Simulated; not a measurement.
# CdO (Monteponite) (Fm-3m): notebook

Runs on CdO (Monteponite). Level: RPBE. Tasks: single point, equation of state.

Everything below comes from runs of the program. Logs are shortened: lines on timing, memory, paths and dates and some standing lists are left out, and cuts for length are marked.

## Step 1: The structure

The structure is cubic, space group Fm-3m (No. 225). The conventional cell has a = 4.699 Å, b = 4.699 Å, c = 4.699 Å, α = 90.00°, β = 90.00°, γ = 90.00°. Around Cd (site symmetry m-3m) lie 6 O at 2.35 Å. O (site symmetry m-3m) has 6 Cd at 2.35 Å as nearest neighbours.

## Step 2: Single point, RPBE, 12.19 Å³/atom (volume scaled by 0.94)

input.yaml reads:

```yaml
crystal:
  lattice:
    - [0.0, 2.3015375624, 2.3015375624]
    - [2.3015375624, 0.0, 2.3015375624]
    - [2.3015375624, 2.3015375624, 0.0]
  atoms:
    - { symbol: Cd, position: [0.0, 0.0, 0.0] }
    - { symbol: O, position: [0.5, 0.5, 0.5] }
hamiltonian:
  xc: rpbe
  pseudopotentials: { kind: paw }
kpoints:
  mp_grid: { grid: [10, 10, 10] }
scf:
  occupations: { method: fermi_dirac, width: 0.05 }
output:
  forces: true
  stress: true
  eigenvalues: true
```

Potentials or basis: built-in PAW.

Command:

```sh
$ dft run input.yaml --threads 2 --pin off --max-ram 5120MiB --backend cpu --events-out ev --progress --plain --runs-dir out
```

Output:

```text
Warning: RAYON_NUM_THREADS=2 ignored (pool sized by the plan → 2); use --threads N
Engine: dft, aarch64-unknown-linux-gnu
Pseudopotentials: kind: paw
Pseudopotential: Cd, paw, valence charge 20, recommended cutoff 420 eV (normal), Cd.paw
Pseudopotential: O, paw, valence charge 6, recommended cutoff 420 eV (normal), O.paw
Functional definition: RPBE
  parameter kappa = 0.804
  parameter beta = 0.06672455060314922
  exchange = rpbe_x(kappa = kappa, mu = beta*pi^2/3)
  correlation = pbe_c(beta = beta)
Crystal: 2 atoms, lattice volume = 24.383 Å³
Basis set: ecut = 420 eV, 531 PW (Γ), exchange–correlation on 48×48×48 points (8 copies of the dense FFT grid, shifted against one another)
Bands: 17, of which v1, the nominal top of the filled ones, is band 13 counted from 1 (12 counted from 0)
Symmetry: 48 space group operations
Space group: Fm-3m (ITA 225), of the structure as read, at distance tolerance 2.9e-5 Å
k-points: 47 of 1000
Non-local potential: Cd, projectors of the file, l = 0: 3, l = 1: 2, l = 2: 2, l = 3: 1
Non-local potential: O, projectors of the file, l = 0: 2, l = 1: 2, l = 2: 1
PAW form: soft (Blöchl's): semilocal exchange-correlation on the pseudo side does not see the compensation charge
PAW frozen core: Cd, regenerated for the run's functional, and the local potential with it (the file was generated under x = pbe(κ = 0.804, μ = 0.2195149727645171), c = pbe(β = 0.06672455060314922))
PAW frozen core: O, regenerated for the run's functional, and the local potential with it (the file was generated under x = pbe(κ = 0.804, μ = 0.2195149727645171), c = pbe(β = 0.06672455060314922))
PAW one-centre angular grid: Cd, 590 points (default); XC on 64 Gauss nodes
PAW one-centre angular grid: O, 110 points (default); XC on 64 Gauss nodes
Initial density: superposition of atomic densities (neutral atoms: chi_scale 0, normalization atom), corrected by the library's trained network
Initial wavefunctions: pseudopotential atomic-orbital guess
Functional: x = rpbe, c = pbe(β = 0.06672455060314922)
SCF iter   1: F=—  HF=-8831.191380 eV  |F-HF|=—  |Δ(HF+E_count)|=         —  Δρ=6.52e-3  dr2=8.30e-3  ethr=1.77e-3  ⟨swp⟩=5.2  Hψ=3581  notcnv=0
preconditioner: auto → none  [insulator: Δε(μ)=0.799 eV  Ē_g=16.094 eV  σ=0.050 eV  W_gap=0.96  n_scr=14 (ndim 8)  ℏωp=31.9 eV  f_vac=0.000  D(μ)=0.04/eV (n_scr^D=0)  ε∞_Penn≈4.9]
SCF iter   2: F=—  HF=-8831.189639 eV  |F-HF|=—  |Δ(HF+E_count)|=   1.74e-3  Δρ=2.25e-3  dr2=1.19e-3  ethr=3.19e-5  ⟨swp⟩=2.5  Hψ=1791  notcnv=0
SCF iter   3: F=—  HF=-8831.189458 eV  |F-HF|=—  |Δ(HF+E_count)|=   1.80e-4  Δρ=9.22e-4  dr2=1.68e-4  ethr=4.57e-6  ⟨swp⟩=2.2  Hψ=1090  notcnv=0
SCF iter   4: F=—  HF=-8831.189439 eV  |F-HF|=—  |Δ(HF+E_count)|=   1.97e-5  Δρ=1.34e-4  dr2=1.75e-6  ethr=6.45e-7  ⟨swp⟩=2.1  Hψ=960  notcnv=0
SCF iter   5: F=—  HF=-8831.189466 eV  |F-HF|=—  |Δ(HF+E_count)|=   2.70e-5  Δρ=1.22e-5  dr2=1.91e-8  ethr=6.71e-9  ⟨swp⟩=2.5  Hψ=1217  notcnv=0
SCF iter   6: F=-8831.189466 eV  HF=-8831.189466 eV  |F-HF|=2.82e-10  |Δ(HF+E_count)|=   3.33e-8  Δρ=1.34e-6  dr2=1.64e-10  ethr=7.35e-11  ⟨swp⟩=2.0  Hψ=2469  notcnv=0
SCF 1 converged in 6 iterations: F = -8831.189466 eV  dr2 = 1.64e-10
SCF converged after 6 iterations
Free energy (F): -8831.189466 eV
Harris-Foulkes:  -8831.189466 eV  (|F-HF|=2.82e-10)
Internal energy: -8831.188948 eV  (E = F + TS)
E sigma→0 (E₀):  -8831.189207 eV
Entropy (-TS):   -0.000518 eV (-0.259 meV/atom)
Fermi energy:    14.294830 eV
--- Per-component energies (eV) ---
  E_band       = -318.800844
  E_kinetic    = 682.928825
  E_local      = -2922.579066  (includes V_loc(G=0)·N_el)
  E_nonlocal   = 82.358211
  E_hartree    = 1366.906948
  E_xc         = -251.763426
  E_vxc        = -316.861229  (∫ρ·V_xc dr)
  E_paw        = -4253.130659  (= ΣΔE_a)
  E_vpaw       = -578.463967  (= ΣTr[D̂ρ^β])
  E_aug_tail   = 0.002382  (compensation charges beyond the density's cutoff)
  E_ewald      = -3535.779083
  E_core_change = -0.133081  (= ΣΔE_core)
  E_smearing   = -0.000518  (= −TS)
  E_closure    = 0.000000  (closes the sum)
  Σ components = -8831.189466   (vs F -8831.189466, Δ=0.00e0)
--- Forces (eV/Å), atoms counted from 1 ---
  atom   1  Cd    -0.00000000     0.00000000     0.00000000
  atom   2  O      0.00000000    -0.00000000    -0.00000000
  max |Σ_I F_I| component: 1.28e-29 eV/Å
--- Stress (GPa, compression-positive) ---
       21.975562      -0.000000       0.000000
        0.000000      21.975562       0.000000
        0.000000       0.000000      21.975562
  P = ⅓ Tr σ = 21.9756 GPa (219.756 kbar)
--- Band table (eV; the first three rows and the last of 47) ---
  k-point 0: bands = ["-86.3533", "-47.4515", "-47.4515", "-47.4515", "-3.7787", "7.2760", "7.2760", "7.2760", "7.6241", "7.6241", "12.5302", "12.5302", "12.5302", "13.9266", "28.7705", "31.6731", "31.6731"]
  k-point 1: bands = ["-86.3532", "-47.4536", "-47.4517", "-47.4517", "-3.7010", "7.2248", "7.2926", "7.2926", "7.5402", "7.5402", "11.7195", "12.7013", "12.7013", "14.8967", "27.8615", "30.9315", "30.9315"]
  k-point 2: bands = ["-86.3528", "-47.4592", "-47.4526", "-47.4526", "-3.4901", "7.0307", "7.1406", "7.1406", "7.5481", "7.5481", "10.7955", "13.1225", "13.1225", "16.3185", "25.7517", "29.3554", "29.3554"]
  k-point 46: bands = ["-86.3514", "-47.4684", "-47.4646", "-47.4604", "-2.9581", "6.9531", "7.0844", "7.2728", "8.0683", "8.3376", "10.5541", "11.1279", "12.1188", "20.3467", "23.1732", "23.6966", "25.7660"]
```

Run time: 0.83 s. Hardware: 2 threads of Arm Neoverse V1, shared host; peak memory 0.28 GiB.

Results:

```
Free energy            : -8831.1895 eV
Pressure               : 22.0 GPa
Band gap on the k mesh : none (metal or under the smearing width)
```

Caveat: the pressure holds a Pulay correction of +0.5 GPa for the finite cutoff; the PAW data sets come from PBE, with cores solved anew for the run's functional, which leaves a small shift of forces and pressure.

## Step 3: Single point, RPBE, 12.45 Å³/atom (volume scaled by 0.96)

input.yaml, as its differences from that of step 2:

```diff
@@ -2,5 +2,5 @@
   lattice:
-    - [0.0, 2.3015375624, 2.3015375624]
-    - [2.3015375624, 0.0, 2.3015375624]
-    - [2.3015375624, 2.3015375624, 0.0]
+    - [0.0, 2.3177461075, 2.3177461075]
+    - [2.3177461075, 0.0, 2.3177461075]
+    - [2.3177461075, 2.3177461075, 0.0]
   atoms:
```

Potentials or basis: built-in PAW.

Command:

```sh
$ dft run input.yaml --threads 2 --pin off --max-ram 5120MiB --backend cpu --events-out ev --progress --plain --runs-dir out
```

It took 0.84 s on 2 threads of Arm Neoverse V1, shared host; peak memory 0.28 GiB.

The run converged. Its results:

| Quantity | Value |
| --- | --- |
| Free energy | -8831.2537 eV |
| Pressure | 17.8 GPa |
| Band gap on the k mesh | none (metal or under the smearing width) |

Caveat: the pressure holds a Pulay correction of +0.5 GPa for the finite cutoff; the PAW data sets come from PBE, with cores solved anew for the run's functional, which leaves a small shift of forces and pressure.

## Step 4: Single point, RPBE, 12.71 Å³/atom (volume scaled by 0.98)

input.yaml, as its differences from that of step 3:

```diff
@@ -2,5 +2,5 @@
   lattice:
-    - [0.0, 2.3177461075, 2.3177461075]
-    - [2.3177461075, 0.0, 2.3177461075]
-    - [2.3177461075, 2.3177461075, 0.0]
+    - [0.0, 2.3337310685, 2.3337310685]
+    - [2.3337310685, 0.0, 2.3337310685]
+    - [2.3337310685, 2.3337310685, 0.0]
   atoms:
```

Command:

```sh
$ dft run input.yaml --threads 2 --pin off --max-ram 5120MiB --backend cpu --events-out ev --progress --plain --runs-dir out
```

Run time: 0.82 s. Hardware: 2 threads of Arm Neoverse V1, shared host; peak memory 0.28 GiB.

Results (log left out):

* Free energy: -8831.3050 eV
* Pressure: 14.0 GPa
* Band gap on the k mesh: none (metal or under the smearing width)

Caveat: the pressure holds a Pulay correction of +0.5 GPa for the finite cutoff; the PAW data sets come from PBE, with cores solved anew for the run's functional, which leaves a small shift of forces and pressure.

## Step 5: Single point, RPBE, 12.97 Å³/atom

input.yaml, as its differences from that of step 4:

```diff
@@ -2,5 +2,5 @@
   lattice:
-    - [0.0, 2.3337310685, 2.3337310685]
-    - [2.3337310685, 0.0, 2.3337310685]
-    - [2.3337310685, 2.3337310685, 0.0]
+    - [0.0, 2.3495, 2.3495]
+    - [2.3495, 0.0, 2.3495]
+    - [2.3495, 2.3495, 0.0]
   atoms:
```

Command:

```sh
$ dft run input.yaml --threads 2 --pin off --max-ram 5120MiB --backend cpu --events-out ev --progress --plain --runs-dir out
```

It took 0.83 s on 2 threads of Arm Neoverse V1, shared host; peak memory 0.28 GiB.

It converged, with:

```
Free energy            : -8831.3448 eV
Pressure               : 10.6 GPa
Band gap on the k mesh : none (metal or under the smearing width)
```

Caveat: the pressure holds a Pulay correction of +0.5 GPa for the finite cutoff; the PAW data sets come from PBE, with cores solved anew for the run's functional, which leaves a small shift of forces and pressure.

## Step 6: Single point, RPBE, 13.23 Å³/atom (volume scaled by 1.02)

input.yaml, as its differences from that of step 5:

```diff
@@ -2,5 +2,5 @@
   lattice:
-    - [0.0, 2.3495, 2.3495]
-    - [2.3495, 0.0, 2.3495]
-    - [2.3495, 2.3495, 0.0]
+    - [0.0, 2.3650600561, 2.3650600561]
+    - [2.3650600561, 0.0, 2.3650600561]
+    - [2.3650600561, 2.3650600561, 0.0]
   atoms:
```

Potentials or basis: built-in PAW.

Command:

```sh
$ dft run input.yaml --threads 2 --pin off --max-ram 5120MiB --backend cpu --events-out ev --progress --plain --runs-dir out
```

It took 0.83 s on 2 threads of Arm Neoverse V1, shared host; peak memory 0.28 GiB.

It converged, with:

* Free energy: -8831.3741 eV
* Pressure: 7.6 GPa
* Band gap on the k mesh: none (metal or under the smearing width)

Caveat: the pressure holds a Pulay correction of +0.5 GPa for the finite cutoff; the PAW data sets come from PBE, with cores solved anew for the run's functional, which leaves a small shift of forces and pressure.

## Step 7: Single point, RPBE, 13.49 Å³/atom (volume scaled by 1.04)

input.yaml, as its differences from that of step 6:

```diff
@@ -2,5 +2,5 @@
   lattice:
-    - [0.0, 2.3650600561, 2.3650600561]
-    - [2.3650600561, 0.0, 2.3650600561]
-    - [2.3650600561, 2.3650600561, 0.0]
+    - [0.0, 2.3804180193, 2.3804180193]
+    - [2.3804180193, 0.0, 2.3804180193]
+    - [2.3804180193, 2.3804180193, 0.0]
   atoms:
@@ -19 +19,5 @@
   eigenvalues: true
+  write_density: true
+  write_potential: true
+  elf: true
+  volumetric_format: npy
```

Command:

```sh
$ dft run input.yaml --threads 2 --pin off --max-ram 5120MiB --backend cpu --events-out ev --progress --plain --runs-dir out
```

Run time: 1.1 s. Hardware: 2 threads of Arm Neoverse V1, shared host; peak memory 0.29 GiB.

Results (log left out):

```
Free energy            : -8831.3942 eV
Pressure               : 4.9 GPa
Band gap on the k mesh : none (metal or under the smearing width)
```

Caveat: the pressure holds a Pulay correction of +0.4 GPa for the finite cutoff; the PAW data sets come from PBE, with cores solved anew for the run's functional, which leaves a small shift of forces and pressure.

## Step 8: Single point, RPBE, 13.75 Å³/atom (volume scaled by 1.06)

input.yaml, as its differences from that of step 7:

```diff
@@ -2,5 +2,5 @@
   lattice:
-    - [0.0, 2.3804180193, 2.3804180193]
-    - [2.3804180193, 0.0, 2.3804180193]
-    - [2.3804180193, 2.3804180193, 0.0]
+    - [0.0, 2.3955803263, 2.3955803263]
+    - [2.3955803263, 0.0, 2.3955803263]
+    - [2.3955803263, 2.3955803263, 0.0]
   atoms:
```

Command:

```sh
$ dft run input.yaml --threads 2 --pin off --max-ram 5120MiB --backend cpu --events-out ev --progress --plain --runs-dir out
```

Run time: 1.1 s. Hardware: 2 threads of Arm Neoverse V1, shared host; peak memory 0.29 GiB.

The run converged. Its results:

| Property | Result |
| --- | --- |
| Free energy | -8831.4058 eV |
| Pressure | 2.4 GPa |
| Band gap on the k mesh | none (metal or under the smearing width) |

Caveat: the pressure holds a Pulay correction of +0.4 GPa for the finite cutoff; the PAW data sets come from PBE, with cores solved anew for the run's functional, which leaves a small shift of forces and pressure.

## Step 9: Equation of state, RPBE

Potentials or basis: built-in PAW.

This step only gathers the single runs of the series.

What came out:

* Equilibrium volume: 14.03 Å³/atom (rough: see the caveat)
* Bulk modulus: 112 GPa (rough)

Energy against volume, from the lowest point:
| volume (Å³/atom) | energy (meV/atom) |
| --- | --- |
| 12.191 | 108.19 |
| 12.451 | 76.10 |
| 12.710 | 50.43 |
| 12.970 | 30.54 |
| 13.229 | 15.88 |
| 13.488 | 5.82 |
| 13.748 | 0.00 |

Caveat: the potentials were made for another functional, which shifts forces and pressure; the minimum lies near or beyond the end of the volumes run.
